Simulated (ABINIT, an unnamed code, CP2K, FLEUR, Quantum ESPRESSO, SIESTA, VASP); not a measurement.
SiO2: programs and potentials compared

```
Si O
1.0
     4.91656    0.00000    0.00000
    -2.45828    4.25786    0.00000
     0.00000    0.00000    5.43163
Si O
3 6
Direct
  0.46880 0.00000 0.66667
  0.53120 0.53120 0.00000
  0.00000 0.46880 0.33333
  0.73144 0.14454 0.45218
  0.85546 0.58690 0.11885
  0.41310 0.26856 0.78551
  0.26856 0.41310 0.21449
  0.58690 0.85546 0.88115
  0.14454 0.73144 0.54782
```

The cell comes from a database or a generator and needn't be the stable form of this composition.

Alike in all runs: task single point; functional PBE; k mesh 6 × 6 × 5; occupations fermi-dirac, width 0.05 eV; no spin polarisation; no spin-orbit coupling. Pressure is positive in compression and, in plane waves, holds the error of the finite cutoff.

```tsv
program and potentials	plane-wave cutoff (eV)	notes	pressure (GPa)	largest force (eV/Å)
SIESTA, files PseudoDojo sr-pbe-0.4.1-standard, DZP (energy shift 0.003 Ry)	-	atomic basis	7.72	0.655
FLEUR, all-electron, FLAPW	-	-	-	0.284
VASP, PBE PAW files O, Si, 520 eV	520	-	5.72	0.280
CP2K, POTENTIAL_UZH Si GTH-PBE-q4, O GTH-PBE-q6; TZVP-MOLOPT-PBE-GTH basis	-	atomic basis	5.04	0.268
Quantum ESPRESSO, SSSP 1.3 efficiency PBE	748	-	?	?
unnamed code, all-electron LAPW, scalar-relativistic	-	-	5.55	0.284
ABINIT, JTH PAW PBE v2.0	626	-	3.59	0.144
```

Q: Estimate from the other rows what the run with Quantum ESPRESSO, SSSP 1.3 efficiency PBE gave.

A: Pressure 6.00 GPa; largest force 0.313 eV/Å. The other rows, which needn't bracket it: pressure 3.59 to 7.72; largest force 0.144 to 0.655.

Time and hardware:

|  | SIESTA | FLEUR | VASP | CP2K | Quantum ESPRESSO | unnamed code | ABINIT |
| --- | --- | --- | --- | --- | --- | --- | --- |
| wall time | - | - | - | - | - | 36 s | - |
| run on | 1 thread | 4 cores (one MPI rank each) | 1 core | 1 thread | 1 thread | 8 threads | 1 thread |
| processor | Arm Neoverse V2 | Arm Neoverse V2 | Intel Xeon Platinum 8375C (Ice Lake) | Arm Neoverse V2 | Arm Neoverse V1 | AMD EPYC 7R43 (Zen 3) | Intel Xeon Platinum 8488C (Sapphire Rapids) |
| launch command | `siesta SiO2.fdf > SiO2.out 2>&1` | `inpgen -f crystal.txt -profile fastHighL; mpirun -n 4 fleur_MPI -pe_per_kpt 1` | `mpirun -np 1 vasp_std > vasp.out` | `OMP_NUM_THREADS=1 cp2k.psmp -i sio2_scf.inp -o sio2_scf.out` | `OMP_NUM_THREADS=1 pw.x -in pw.in > pw.out` | `dft run input.yaml --threads 8 --pin off --max-ram 24576MiB --backend cpu --events-out ev --progress --plain --runs-dir out` | `abinit run.abi > log 2>&1` |

Each time is that of a single run on a shared host, so it is rough. A time includes anything else that the run computed. The unnamed code was a development build. Quantum ESPRESSO was version 7.5.
